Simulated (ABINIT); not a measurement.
TaRu:

```
Ta Ru
1.0
     3.05300    0.00000    0.00000
     0.00000    3.05300    0.00000
     0.00000    0.00000    3.38900
Ta Ru
1 1
Direct
  0.50000 0.50000 0.50000
  0.00000 0.00000 0.00000
```

Base run:

- Program: ABINIT 10.8.3 (patched build)
- Functional: RPBE
- Potentials or basis: JTH PAW PBE v2.0
- Cutoff: 626 eV
- k mesh: 9 × 9 × 8
- Occupations: fermi-dirac, width 0.05 eV
- Spin: no spin polarisation

Its results: band gap on the k mesh none (metal or under the smearing width); pressure 6.7 GPa.

Question: After a change of settings the same cell gave: band gap on the k mesh none (metal or under the smearing width); pressure -0.6 GPa. Which change was it?
A. functional from RPBE to revPBE
B. functional from RPBE to LDA
C. functional from RPBE to WC
D. functional from RPBE to r2SCAN

Answer: D.

Caveats: the PAW data sets were made with another functional, which shifts forces and pressure a little.

Time and hardware: 11 timed runs behind this (inputs of 2 atoms) took 56 s to 5.3 min of wall time each (median 69 s), on one thread of Intel Xeon Platinum 8488C (Sapphire Rapids). The hosts were shared with other jobs, which can slow a run.
